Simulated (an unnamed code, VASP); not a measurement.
# BaZrO3: VASP beside the unnamed code

Wanted: the spread between two codes on one cell, functional and k mesh. The cell is taken from a series of runs on this material, whose earlier steps may have relaxed, scaled, displaced or heated it; both programs get it as it stands.

Main program and level: unnamed code; plane waves, with VASP 6.6.1 beside it; PBEsol.

## (1) Set-up

The structure is cubic, space group Pm-3m (No. 221). Conventional cell: a = 4.106 Å, b = 4.106 Å, c = 4.106 Å, α = 90.00°, β = 90.00°, γ = 90.00°. Ba has 12 O at 2.90 Å nearest. Zr has 6 O at 2.05 Å nearest. Nearest to O lie 2 Zr at 2.05 Å and 4 Ba at 2.90 Å. Farther neighbours and most contacts between anions are not listed.

Structure file:

```cif
data_structure
_symmetry_space_group_name_H-M 'Pm-3m'
_symmetry_Int_Tables_number 221
_cell_length_a 4.1058
_cell_length_b 4.1058
_cell_length_c 4.1058
_cell_angle_alpha 90.000
_cell_angle_beta 90.000
_cell_angle_gamma 90.000
_cell_volume 69.21
loop_
_atom_site_label
_atom_site_type_symbol
_atom_site_symmetry_multiplicity
_atom_site_Wyckoff_symbol
_atom_site_fract_x
_atom_site_fract_y
_atom_site_fract_z
_atom_site_occupancy
Ba1 Ba 1 a 0.00000 0.00000 0.00000 1
Zr1 Zr 1 b 0.50000 0.50000 0.50000 1
O1 O 3 c 0.50000 0.50000 0.00000 1
```

## (2) VASP: single point, PBEsol, pair 1

With cell and atoms fixed, the geometry can't cause a difference; cores, projectors, grids and the points listed under the comparison can.

Lines of VASP's logs that name or quote its potential files are left out.

INCAR

```
SYSTEM = BaZrO3
PREC = Accurate
ENCUT = 520
EDIFF = 1E-06
NELM = 120
ISMEAR = 0
SIGMA = 0.01
LREAL = .FALSE.
ALGO = Normal
GGA = PS
NBANDS = 26
LASPH = .TRUE.
LORBIT = 11
LWAVE = .FALSE.
LCHARG = .FALSE.
ISIF = 2
GGA_COMPAT = .FALSE.
EFERMI = MIDGAP
KPAR = 2
```

POSCAR

```
BaZrO3
1.0
    4.1057784409      0.0000000000      0.0000000000
    0.0000000000      4.1057784409      0.0000000000
    0.0000000000      0.0000000000      4.1057784409
Ba Zr O
1 1 3
Direct
    0.0000000000      0.0000000000      0.0000000000
    0.5000000000      0.5000000000      0.5000000000
    0.5000000000      0.5000000000      0.0000000000
    0.5000000000      0.0000000000      0.5000000000
    0.0000000000      0.5000000000      0.5000000000
```

KPOINTS

```
Automatic mesh
0
Gamma
6 6 6
0 0 0
```

Potentials, in the order of the species: Ba_sv, Zr_sv and O (PBE family, release 64).

Launch:

```bash
mpirun -np 2 vasp_std
```

Numbers of over 12 decimals in the logs are rounded to 6 here.

The log of the run:

```text
[banner, memory and clock lines left out]
running    2 mpi-ranks, on    1 nodes
 distrk:  each k-point on    1 cores,    2 groups
 distr:  one band on    1 cores,    1 groups

 POSCAR found type information on POSCAR BaZrO
 POSCAR found :  3 types and       5 ions
|                                                                             |
|               ----> ADVICE to this user running VASP <----                  |
|                                                                             |
|     You enforced a specific xc type in the INCAR file but a different       |
|     [... a line on the potential file left out ...]
|     I HOPE YOU KNOW WHAT YOU ARE DOING!                                     |
|                                                                             |

 LDA part: xc-table for (Slater+PW92), standard interpolation
 POSCAR, INCAR and KPOINTS ok, starting setup
 FFT: planning ... GRIDC
 FFT: planning ... GRID_SOFT
 FFT: planning ... GRID
 WAVECAR not read
 entering main loop
       N       E                     dE             d eps       ncg     rms          rms(c)
DAV:   1     0.316719711568E+03    0.31672E+03   -0.22460E+04  1040   0.153E+03
DAV:   2    -0.294670481563E+02   -0.34619E+03   -0.33832E+03  1296   0.374E+02
DAV:   3    -0.497253003199E+02   -0.20258E+02   -0.20204E+02  1672   0.862E+01
DAV:   4    -0.502119856902E+02   -0.48669E+00   -0.48618E+00  1422   0.109E+01
DAV:   5    -0.502211051588E+02   -0.91195E-02   -0.91171E-02  1496   0.118E+00    0.332E+01
DAV:   6    -0.435653056642E+02    0.66558E+01   -0.35447E+01  1256   0.398E+01    0.154E+01
DAV:   7    -0.435052240686E+02    0.60082E-01   -0.25915E+00  1482   0.925E+00    0.912E+00
DAV:   8    -0.434753416405E+02    0.29882E-01   -0.27185E-01  1272   0.414E+00    0.674E-01
DAV:   9    -0.434704491509E+02    0.48925E-02   -0.56115E-02  1372   0.137E+00    0.465E-01
DAV:  10    -0.434709776470E+02   -0.52850E-03   -0.12979E-02  1396   0.989E-01    0.225E-01
DAV:  11    -0.434706757077E+02    0.30194E-03   -0.17063E-03  1302   0.364E-01    0.277E-02
DAV:  12    -0.434706877442E+02   -0.12037E-04   -0.97172E-05  1400   0.717E-02    0.307E-02
DAV:  13    -0.434706877156E+02    0.28662E-07   -0.84383E-06  1318   0.186E-02
   1 F= -.43470688E+02 E0= -.43470688E+02  d E =0.000000E+00
```

From OUTCAR (step 2):

```text
ion  position               nearest neighbor table
   1  0.000  0.000  0.000-   3 2.90   4 2.90   5 2.90   4 2.90   5 2.90   3 2.90   5 2.90   5 2.90
                             3 2.90   4 2.90   4 2.90   3 2.90   2 3.56   2 3.56   2 3.56   2 3.56
   2  0.500  0.500  0.500-   3 2.05   4 2.05   5 2.05   3 2.05   4 2.05   5 2.05   1 3.56   1 3.56
                             1 3.56   1 3.56   1 3.56   1 3.56   1 3.56   1 3.56
   3  0.500  0.500  0.000-   2 2.05   2 2.05   1 2.90   1 2.90   1 2.90   1 2.90
   4  0.500  0.000  0.500-   2 2.05   2 2.05   1 2.90   1 2.90   1 2.90   1 2.90
   5  0.000  0.500  0.500-   2 2.05   2 2.05   1 2.90   1 2.90   1 2.90   1 2.90

  LATTYP: Found a simple cubic cell.
 ALAT       =     4.1057784409

 Subroutine GETGRP returns: Found 48 space group operations
 (whereof 48 operations were pure point group operations)

The static configuration has the point symmetry O_h .

 Found     20 irreducible k-points:

   k-points           NKPTS =     20   k-points in BZ     NKDIM =     20   number of bands    NBANDS=     26

   dimension x,y,z NGX =    32 NGY =   32 NGZ =   32
   dimension x,y,z NGXF=    64 NGYF=   64 NGZF=   64

   ENCUT  =  520.0 eV  38.22 Ry    6.18 a.u.   7.63  7.63  7.63*2*pi/ulx,y,z

   NELECT =      40.0000    total number of electrons

 k-points in reciprocal lattice and weights: Automatic mesh
   0.00000000  0.00000000  0.00000000       0.005
   0.16666667  0.00000000  0.00000000       0.028
   0.33333333  0.00000000  0.00000000       0.028
   0.50000000  0.00000000  0.00000000       0.014
   0.16666667  0.16666667  0.00000000       0.056
   0.33333333  0.16666667  0.00000000       0.111
   0.50000000  0.16666667  0.00000000       0.056
   0.33333333  0.33333333  0.00000000       0.056
   0.50000000  0.33333333  0.00000000       0.056
[...]
0.50000000  0.50000000  0.33333333       0.028
   0.50000000  0.50000000  0.50000000       0.005

 average (electrostatic) potential at core
       1 -32.7822       2 -76.9950       3 -68.8919       4 -68.8919       5 -68.8919

 E-fermi :   5.7033

 k-point     1 :       0.0000    0.0000    0.0000
  band No.  band energies     occupation
    ...
     16       2.9941      2.00000
     17       2.9941      2.00000
     18       3.9542      2.00000
     19       3.9542      2.00000
     20       3.9542      2.00000
     21       7.3165      0.00000
     22       7.3165      0.00000
     23       7.3165      0.00000
     24       8.6984      0.00000
     25       8.6984      0.00000
    ...

 k-point     2 :       0.1667    0.0000    0.0000
  band No.  band energies     occupation
    ...
     16       2.7262      2.00000
     17       2.7632      2.00000
     18       3.2122      2.00000
     19       3.8736      2.00000
     20       3.8736      2.00000
     21       7.4272      0.00000
     22       7.9990      0.00000
     23       7.9990      0.00000
     24       9.1842      0.00000
     25       9.1928      0.00000
    ...

 k-point     3 :       0.3333    0.0000    0.0000
  band No.  band energies     occupation
    ...
     16       2.3894      2.00000
     17       2.3894      2.00000
     18       2.4411      2.00000
     19       3.7805      2.00000
     20       3.7805      2.00000
     21       7.6830      0.00000
     22       9.3747      0.00000
     23       9.3747      0.00000
     24      10.1634      0.00000
     25      10.3245      0.00000
    ...

  Total        4.9338441      4.9338441      4.9338441      0.0000000     -0.0000000      0.0000000
  in kB      114.2114051    114.2114051    114.2114051      0.0000000     -0.0000000      0.0000000
  external PRESSURE =     114.2114051 kB  Pullay stress =       0.0000000 kB

  energy-cutoff  :      520.00
  volume of cell :       69.21
      direct lattice vectors                 reciprocal lattice vectors
     4.105778441  0.000000000  0.000000000     0.243559173  0.000000000  0.000000000
     0.000000000  4.105778441  0.000000000     0.000000000  0.243559173  0.000000000
     0.000000000  0.000000000  4.105778441     0.000000000  0.000000000  0.243559173

 POSITION                                       TOTAL-FORCE (eV/Angst)
 -----------------------------------------------------------------------------------
      0.00000      0.00000      0.00000         0.000000      0.000000      0.000000
      2.05289      2.05289      2.05289         0.000000      0.000000      0.000000
      2.05289      2.05289      0.00000         0.000000      0.000000      0.000000
      2.05289      0.00000      2.05289         0.000000      0.000000      0.000000
      0.00000      2.05289      2.05289         0.000000      0.000000      0.000000
 -----------------------------------------------------------------------------------
    total drift:                                0.000000     -0.000000     -0.000000

  FREE ENERGIE OF THE ION-ELECTRON SYSTEM (eV)
  ---------------------------------------------------
  free  energy   TOTEN  =       -43.4706877156 eV

  energy  without entropy=      -43.4706877156  energy(sigma->0) =      -43.47068772

 total charge
# of ion       s       p       d       tot
------------------------------------------
    1        2.001   5.623   0.312   7.935
    2        2.220   6.113   1.538   9.871
    3        1.561   3.497   0.000   5.057
    4        1.561   3.497   0.000   5.057
    5        1.561   3.497   0.000   5.057
--------------------------------------------------
tot          8.903  22.226   1.850  32.979

[... 3 further parts left out ...]
```

Harder data sets than Ba_sv exist (the GW ones), and pressures, volumes and forces can shift noticeably with them.

## (3) the unnamed code: single point, PBEsol, pair 1

The unnamed code runs on its default PAW (the set named soft_2) files.

The same cell, functional and mesh now go to the unnamed code, which takes its cutoff from its data sets.

input.yaml

```yaml
crystal:
  lattice:
    - [4.1057784409, 0.0, 0.0]
    - [0.0, 4.1057784409, 0.0]
    - [0.0, 0.0, 4.1057784409]
  atoms:
    - { symbol: Ba, position: [0.0, 0.0, 0.0] }
    - { symbol: Zr, position: [0.5, 0.5, 0.5] }
    - { symbol: O, position: [0.5, 0.5, 0.0] }
    - { symbol: O, position: [0.5, 0.0, 0.5] }
    - { symbol: O, position: [0.0, 0.5, 0.5] }
kpoints:
  mp_grid: { grid: [6, 6, 6] }
scf:
  occupations: { method: fixed }
hamiltonian:
  xc: pbesol
  pseudopotentials: { kind: paw }
output:
  optics:
    e_range: [0, 14]
    de: 0.05
    sigma: 0.1
    nscf_kmesh: { grid: [6, 6, 6] }
    bands: { spectra_wanted_up_to: 14 }
```

Launch:

```bash
dft run input.yaml --threads 4 --pin off --max-ram 8192MiB --backend cpu --events-out ev --progress --plain --runs-dir out
```

The log of the run:

```text
Engine: dft, x86_64-unknown-linux-gnu
Pseudopotentials: kind: paw
Pseudopotential: Ba, paw, valence charge 10, recommended cutoff 420 eV (normal), Ba.paw
Pseudopotential: Zr, paw, valence charge 12, recommended cutoff 420 eV (normal), Zr.paw
Pseudopotential: O, paw, valence charge 6, recommended cutoff 420 eV (normal), O.paw
Functional definition: PBEsol
  exchange = pbesol_x
  correlation = pbesol_c
Crystal: 5 atoms, lattice volume = 69.213 Å³
Basis set: ecut = 420 eV, 1357 PW (Γ)
Bands: 25, of which v1, the nominal top of the filled ones, is band 20 counted from 1 (19 counted from 0)
Symmetry: 48 space group operations
Space group: Pm-3m (ITA 221), of the structure as read, at distance tolerance 4.1e-5 Å
k-points: 20 of 216
Non-local potential: Ba, projectors of the file, l = 0: 3, l = 1: 2, l = 2: 2, l = 3: 2
Non-local potential: Zr, projectors of the file, l = 0: 3, l = 1: 2, l = 2: 2, l = 3: 2
Non-local potential: O, projectors of the file, l = 0: 2, l = 1: 2, l = 2: 1
PAW form: soft (Blöchl's): semilocal exchange-correlation on the pseudo side does not see the compensation charge
PAW frozen core: Ba, regenerated for the run's functional, and the local potential with it (the file was generated under x = pbe(κ = 0.804, μ = 0.219515), c = pbe(β = 0.066725))
PAW frozen core: Zr, regenerated for the run's functional, and the local potential with it (the file was generated under x = pbe(κ = 0.804, μ = 0.219515), c = pbe(β = 0.066725))
PAW frozen core: O, regenerated for the run's functional, and the local potential with it (the file was generated under x = pbe(κ = 0.804, μ = 0.219515), c = pbe(β = 0.066725))
PAW one-centre angular grid: Ba, 194 points (default); XC on 64 Gauss nodes
PAW one-centre angular grid: Zr, 590 points (default); XC on 64 Gauss nodes
PAW one-centre angular grid: O, 110 points (default); XC on 64 Gauss nodes
Initial density: superposition of atomic densities (neutral atoms: chi_scale 0, normalization atom), corrected by the library's trained network
Initial wavefunctions: pseudopotential atomic-orbital guess
Functional: x = pbesol(κ = 0.804, μ = 0.123457), c = pbesol(β = 0.046)
SCF iter   1: F=—  HF=-11682.917153 eV  |F-HF|=—  |Δ(HF+E_count)|=         —  Δρ=1.61e-2  dr2=1.52e-1  ethr=1.77e-3  ⟨swp⟩=4.5  Hψ=2166  notcnv=0  defer=38
preconditioner: auto → Resta (q_TF=auto, 2.490 Å⁻¹)  ε∞=3.9  [insulator: Δε(μ)=3.049 eV  Ē_g=16.249 eV  n_scr=18 (ndim 8)  ℏωp=27.5 eV  f_vac=0.000  ε∞_Penn≈3.9]
SCF iter   2: F=—  HF=-11682.881167 eV  |F-HF|=—  |Δ(HF+E_count)|=   3.60e-2  Δρ=4.39e-3  dr2=8.21e-3  ethr=3.80e-4  ⟨swp⟩=2.0  Hψ=942  notcnv=0  defer=51
SCF iter   3: F=—  HF=-11682.879325 eV  |F-HF|=—  |Δ(HF+E_count)|=   1.84e-3  Δρ=1.18e-3  dr2=6.53e-4  ethr=2.05e-5  ⟨swp⟩=2.4  Hψ=819  notcnv=0  defer=55
SCF iter   4: F=—  HF=-11682.879344 eV  |F-HF|=—  |Δ(HF+E_count)|=   1.90e-5  Δρ=1.36e-4  dr2=8.40e-6  ethr=1.63e-6  ⟨swp⟩=2.0  Hψ=921  notcnv=0  defer=54
SCF iter   5: F=—  HF=-11682.879348 eV  |F-HF|=—  |Δ(HF+E_count)|=   4.36e-6  Δρ=2.47e-5  dr2=3.87e-7  ethr=2.10e-8  ⟨swp⟩=2.1  Hψ=781  notcnv=0  defer=22
SCF iter   6: F=—  HF=-11682.879349 eV  |F-HF|=—  |Δ(HF+E_count)|=   2.76e-7  Δρ=6.59e-6  dr2=2.89e-8  ethr=9.68e-10  ⟨swp⟩=2.5  Hψ=880  notcnv=0  defer=21
SCF iter   7: F=—  HF=-11682.879349 eV  |F-HF|=—  |Δ(HF+E_count)|=   3.71e-8  Δρ=1.04e-6  dr2=7.43e-10  ethr=7.21e-11  ⟨swp⟩=2.1  Hψ=735  notcnv=0  defer=21
SCF iter   8: F=-11682.879349 eV  HF=-11682.879349 eV  |F-HF|=1.09e-11  |Δ(HF+E_count)|=  5.88e-10  Δρ=1.23e-7  dr2=5.37e-12  ethr=1.00e-12  ⟨swp⟩=8.2  Hψ=2783  notcnv=0
SCF 1 converged in 8 iterations: F = -11682.879349 eV  dr2 = 5.37e-12
  greatest PAW one-centre occupation: 0.996 electrons in one spin orbital (limit 2), on the Zr atom at site 1 (counted from 0), in its partial waves of l = 0
NSCF: frozen V_eff on 20 k-points
output.optics: what the bands over the 46 summed would add to eps1, eps2 and the energy-loss function is held between a lower and an upper bound (12 Lanczos steps). eps1, eps2 and their loss function (loss_summed_bands) are given on every row as the summed bands alone make them. Along an axis, on a row where the two bounds hold the loss function to about 1 % of the greater of itself and 0.5 % of |1/eps|, its cell (loss_completed) is given, with the completed eps1 and eps2 that it is formed of (a cell that is left empty reads nan in the table and null in the record). The two bounds hold it so along every axis on all 281 rows up to 14.000 eV. [rest of the remark cut]
SCF converged after 8 iterations
Free energy (F): -11682.879349 eV
Harris-Foulkes:  -11682.879349 eV  (|F-HF|=1.09e-11)
Internal energy: -11682.879349 eV  (E = F + TS)
E sigma→0 (E₀):  -11682.879349 eV
Fermi energy:    10.509990 eV
--- Per-component energies (eV) ---
  E_band       = -59.462274
  E_kinetic    = 1038.915979
  E_local      = -1867.657144  (includes V_loc(G=0)·N_el)
  E_nonlocal   = 280.308910
  E_hartree    = 664.058319
  E_xc         = -552.428511
  E_vxc        = -615.033145  (∫ρ·V_xc dr)
  E_paw        = -8496.593934  (= ΣΔE_a)
  E_vpaw       = -224.120927  (= ΣTr[D̂ρ^β])
  E_aug_tail   = 0.007439  (compensation charges beyond the density's cutoff)
  E_ewald      = -2749.913424
  E_core_change = 0.423017  (= ΣΔE_core)
  E_smearing   = -0.000000  (= −TS)
  E_closure    = 0.000000  (closes the sum)
  Σ components = -11682.879349   (vs F -11682.879349, Δ=0.00e0)
--- Band table (eV; the first three rows and the last of 20) ---
  k-point 0: bands = [... 16 lower, 9.3976, 10.4069, 10.4069, 10.4069, 13.7967, 13.7967, 13.7967, 15.2300, ... 1 higher]
  k-point 1: bands = [... 16 lower, 9.1889, 9.6690, 10.3261, 10.3261, 13.8885, 14.4655, 14.4655, 15.6936, ... 1 higher]
  k-point 2: bands = [... 16 lower, 8.8275, 8.9071, 10.2330, 10.2330, 14.0960, 15.8187, 15.8187, 16.6588, ... 1 higher]
  k-point 19: bands = [... 16 lower, 7.9873, 10.5100, 10.5100, 10.5100, 16.7588, 16.7588, 16.7588, 18.0389, ... 1 higher]
```

The job ended after 23 s (4 threads of AMD EPYC (Zen 3), shared host; peak memory 0.79 GiB).

## (4) Differences

Known differences besides the potentials themselves: fixed occupations in the unnamed code, narrow Gaussian smearing in VASP; the cutoff is 420 eV in the unnamed code and 520 eV in VASP; the unnamed code makes its cores anew for this functional, VASP keeps those of its PBE data sets. Total energies have different zeros and are not compared.

The two programs side by side:

| quantity | unnamed code | VASP | difference |
| --- | --- | --- | --- |
| gap on the k mesh (eV) | 3.287 | 3.226 | +0.060 |

A gap on the mesh is an upper bound, since the band edges may lie between its points.

## (5) VASP: single point, PBEsol, pair 2

With cell and atoms fixed, the geometry can't cause a difference; cores, projectors, grids and the points listed under the comparison can. The cell compared in this pair holds 70.69 Å³, against 69.21 Å³ for the pair before.

INCAR is that of step 2.

Changes to POSCAR since step 2:

```diff
@@ -2,5 +2,5 @@
 1.0
-    4.1057784409      0.0000000000      0.0000000000
-    0.0000000000      4.1057784409      0.0000000000
-    0.0000000000      0.0000000000      4.1057784409
+    4.1346933262      0.0000000000      0.0000000000
+    0.0000000000      4.1346933262      0.0000000000
+    0.0000000000      0.0000000000      4.1346933262
 Ba Zr O
```

KPOINTS is that of step 2.

Launch:

```bash
mpirun -np 2 vasp_std
```

The log of the run:

```text
[banner, memory and clock lines left out]
running    2 mpi-ranks, on    1 nodes
[...]
[... a notice as in an earlier step ...]

 LDA part: xc-table for (Slater+PW92), standard interpolation
 POSCAR, INCAR and KPOINTS ok, starting setup
[...]
entering main loop
       N       E                     dE             d eps       ncg     rms          rms(c)
DAV:   1     0.312319513805E+03    0.31232E+03   -0.22443E+04  1040   0.152E+03
DAV:   2    -0.303310367533E+02   -0.34265E+03   -0.33506E+03  1262   0.370E+02
DAV:   3    -0.499409589163E+02   -0.19610E+02   -0.19560E+02  1716   0.847E+01
DAV:   4    -0.503363231354E+02   -0.39536E+00   -0.39498E+00  1432   0.997E+00
[...]
DAV:  11    -0.435573501467E+02    0.33680E-03   -0.18287E-03  1292   0.375E-01    0.282E-02
DAV:  12    -0.435573654589E+02   -0.15312E-04   -0.10960E-04  1388   0.744E-02    0.330E-02
DAV:  13    -0.435573647669E+02    0.69201E-06   -0.86631E-06  1406   0.204E-02
   1 F= -.43557365E+02 E0= -.43557365E+02  d E =0.000000E+00
```

From OUTCAR (step 5):

```text
  Total        3.1548603      3.1548603      3.1548603      0.0000000      0.0000000     -0.0000000
  in kB       71.5090171     71.5090171     71.5090171      0.0000000      0.0000000     -0.0000000
  external PRESSURE =      71.5090171 kB  Pullay stress =       0.0000000 kB

 POSITION                                       TOTAL-FORCE (eV/Angst)
 -----------------------------------------------------------------------------------
      0.00000      0.00000      0.00000         0.000000      0.000000      0.000000
      2.06735      2.06735      2.06735         0.000000      0.000000      0.000000
      2.06735      2.06735      0.00000         0.000000      0.000000      0.000000
      2.06735      0.00000      2.06735         0.000000      0.000000      0.000000
      0.00000      2.06735      2.06735         0.000000      0.000000      0.000000
 -----------------------------------------------------------------------------------
    total drift:                                0.000000     -0.000000     -0.000000

  FREE ENERGIE OF THE ION-ELECTRON SYSTEM (eV)
  ---------------------------------------------------
  free  energy   TOTEN  =       -43.5573647669 eV

  energy  without entropy=      -43.5573647669  energy(sigma->0) =      -43.55736477

[... 1 part as in an earlier step ...]

[... 2 further parts left out ...]
[key lines of the parts left out:]
E-fermi :   5.5256
```

The run ends at a pressure of 7.15 GPa.

[end of part 1 of 2]

[Lines on the potential files, build, host, timing and source positions are cut from VASP's logs without a mark.]

[Logs are printed without paths, hosts, clocks, repeated set-up lines and the standing remarks that a program may print on its own settings, such as how far it seeks lower states.]

[Hosts, paths, dates, database ids (printed as entryN), source tags and the programs' standing remarks are cut or masked in the printed files.]

[VASP runs that did not converge can be left out without a line of their own.]
